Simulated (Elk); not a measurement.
# GaN under changes of volume

One of the cells (11.673 Å³/atom); the others are scaled copies at fixed shape and fractional positions:

```
Ga N
1.0
     0.00000    2.26842    2.26842
     2.26842    0.00000    2.26842
     2.26842    2.26842    0.00000
Ga N
1 1
Direct
  0.00000 0.00000 0.00000
  0.25000 0.25000 0.25000
```

The cell is a database's computed one.

- Program: Elk 11.2.3 (patched build)
- Functional: PBE
- Potentials or basis: APW+lo converged
- rgkmax: 10
- k mesh: 10 × 10 × 10
- Occupations: fermi-dirac, width 0.05 eV
- Spin: no spin polarisation

```csv
volume (Å³/atom),energy over the lowest point (meV/atom),gap on the mesh (eV)
10.757,?,?
10.986,30.89,1.99
11.215,14.63,1.86
11.673,0.00,1.60
11.902,0.46,1.48
12.131,5.41,1.35
```

**Question.** What does the run at 10.757 Å³/atom give?

**Answer.** Energy over the lowest point 54.02 meV/atom; gap on the mesh 2.13 eV.

Worked out: A Birch-Murnaghan fit of order 3 (a polynomial in V^(-2/3)) to the other rows has its minimum at 11.76 Å³/atom with B0 = V·E''(V) = 172 GPa and B' = 4.4. It gives 54.02 meV/atom at 10.757 Å³/atom, against the run's 54.02. A straight line through the other rows of the gap, of slope -6.44 eV per unit of ln V (its deformation potential), extrapolates to 2.13 eV, against the run's 2.13.

Energies are extrapolated to zero smearing.

Caveats: some core charge leaks from the spheres.

Spin-orbit coupling on Ga is left out.

Run times: 6 timed runs behind this (PBE equation of state; inputs of 2 atoms) needed 2.2 to 2.9 min of wall time each (median 2.5 min), on 4 threads of Arm Neoverse V2. Launch command: `OMP_NUM_THREADS=4 elk`. The hosts were shared, so the times are rough.
